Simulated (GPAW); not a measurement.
SiC (Moissanite 3C):

```
CELL_PARAMETERS angstrom
3.03992 0.00000 0.00000
1.51996 2.63265 0.00000
1.51996 0.87755 2.48209
ATOMIC_POSITIONS crystal
Si 0.00000 0.00000 0.00000
C 0.75000 0.75000 0.75000
```

The cell isn't the ideal one: volume scaled by 0.96.

```yaml
Program: GPAW 26.7.0
Task: relaxation of cell and atoms
Functional: PBEsol
Dispersion: D3(BJ)
Potentials_or_basis: PAW data sets generated in the run's folder for this functional
Cutoff: 800 eV
Basis: pw
k_mesh: 10 × 10 × 10
Occupations: improved-tetrahedron-method
Spin: no spin polarisation
```

At the start: pressure 6.8 GPa; volume 9.93 Å³/atom.

Problem. Where does the relaxation end?

Solution. Over 3 steps the energy falls by 6.4 meV/atom and the volume is 10.21 Å³/atom (+2.8 %); space group F-43m (No. 216, to 0.05 Å).

The path:
```
step  energy change (eV)  largest force (eV/Å)  pressure (GPa)  volume (Å³)
   1              0.0000                0.0000            6.85        19.86
   2             -0.0067                0.0000            4.57        20.05
   3             -0.0127                0.0000            0.11        20.42
```

Final structure:
```
CELL_PARAMETERS angstrom
3.06821 0.00000 0.00000
1.53411 2.65715 0.00000
1.53411 0.88572 2.50519
ATOMIC_POSITIONS crystal
Si 0.00000 0.00000 0.00000
C 0.75000 0.75000 0.75000
```

Caveat: the real-space grid changes only in steps as the cell moves.

The PBEsol+D3(BJ) cell relaxation behind this (2 atoms in its input) took 27 s (wall time) on one thread of Arm Neoverse V1. The host was shared with other jobs, which can slow a run.
